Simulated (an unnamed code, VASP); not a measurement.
This is a calculation of GaN for the unnamed code.

Contents of input.yaml:

```yaml
crystal:
  lattice:
    - [0.0, 2.135235, 2.135235]
    - [2.135235, 0.0, 2.135235]
    - [2.135235, 2.135235, 0.0]
  atoms:
    - { symbol: Ga, position: [-0.009117, 0.012703, 0.000456] }
    - { symbol: "N", position: [0.503965, 0.476921, 0.506192] }
hamiltonian:
  xc: pbe
  pseudopotentials: { kind: paw }
kpoints:
  mp_grid: { grid: [11, 11, 11] }
scf:
  occupations: { method: fermi_dirac, width: 0.05 }
output:
  forces: true
  stress: true
  eigenvalues: true
```

Potentials or basis: unnamed-code PAW.

Run with:

```bash
$ dft run input.yaml --threads 2 --pin off --max-ram 5120MiB --backend cpu --events-out ev --progress --plain --runs-dir out
```

Task: Translate it to VASP 6.6.1. Potentials there: VASP PAW PBE potentials, release 64 (Ga_d, N).

Result: As run (the cutoff follows the program's own potentials):

The input INCAR:

```
SYSTEM = GaN
PREC     = Accurate       ! precision mode
ENCUT    = 520            ! plane-wave cutoff, eV
EDIFF    = 1E-7           ! SCF threshold, eV
ISMEAR   = -1             ! smearing method
SIGMA    = 0.05           ! smearing width, eV
LREAL    = .False.        ! projectors in reciprocal space
LASPH    = .True.         ! aspherical terms in the spheres
NELM     = 100            ! most SCF steps
ALGO     = Normal         ! electronic algorithm
ISIF     = 2              ! what is computed and relaxed
LWAVE    = .False.        ! write WAVECAR
LCHARG   = .True.         ! write CHGCAR
GGA      = PE             ! functional
LELF     = .True.         ! ELF
LVHAR    = .True.       
NBANDS   = 16             ! bands
```

The input KPOINTS:

```
regular mesh
0
Gamma
  11 11 11
  0 0 0
```

Contents of POSCAR:

```
GaN
1.0
    0.0000000000      2.1352350000      2.1352350000
    2.1352350000      0.0000000000      2.1352350000
    2.1352350000      2.1352350000      0.0000000000
Ga N
1 1
Direct
   -0.0091170000      0.0127030000      0.0004560000
    0.5039650000      0.4769210000      0.5061920000
```

Potentials or basis: VASP PAW PBE potentials, release 64 (Ga_d, N).

The run is started by

```sh
$ cat potpaw_PBE.64/Ga_d/POTCAR potpaw_PBE.64/N/POTCAR > POTCAR
$ mpirun -np 1 vasp_std > vasp.out
```

Both were run:

|  | VASP | unnamed code | unnamed code less VASP |
| --- | --- | --- | --- |
| gap on the k mesh at the Fermi level (eV) | 0.56 | 0.56 | +0.010 |
| least direct gap on the mesh (eV) | 2.33 | 2.33 | -0.003 |
| pressure (GPa) | 1.3 | 0.5 | -0.73 |
| largest component of the traceless stress (GPa) | 0.59 | 0.60 | +0.009 |
| rms of the force components (eV/Å) | 0.102 | 0.099 | -0.0032 |

Atom by atom the forces differ by 0.003 eV/Å (rms over components).

Caveats: an odd mesh through Γ misses points on the zone boundary, where band edges often lie (VASP); odd divisions of the mesh miss points on the zone boundary, where band edges often lie, so the gap on the mesh can be too wide (unnamed code); the pressure holds a Pulay correction of +0.6 GPa for the finite cutoff (unnamed code).

Run times:

|  | unnamed code | VASP |
| --- | --- | --- |
| wall time | 5.2 s | not given |
| run on | 2 threads | 1 core |
| processor | Intel Xeon Platinum 8488C (Sapphire Rapids) | Intel Xeon Platinum 8375C (Ice Lake) |
| launch command | `dft run input.yaml --threads 2 --pin off --max-ram 5120MiB --backend cpu --events-out ev --progress --plain --runs-dir out` | `mpirun -np 1 vasp_std > vasp.out` |

Each run was timed once on a host shared with other jobs, which can slow it. A time includes anything else that the run computed. The unnamed code was a development build. These times show the scale of the cost.
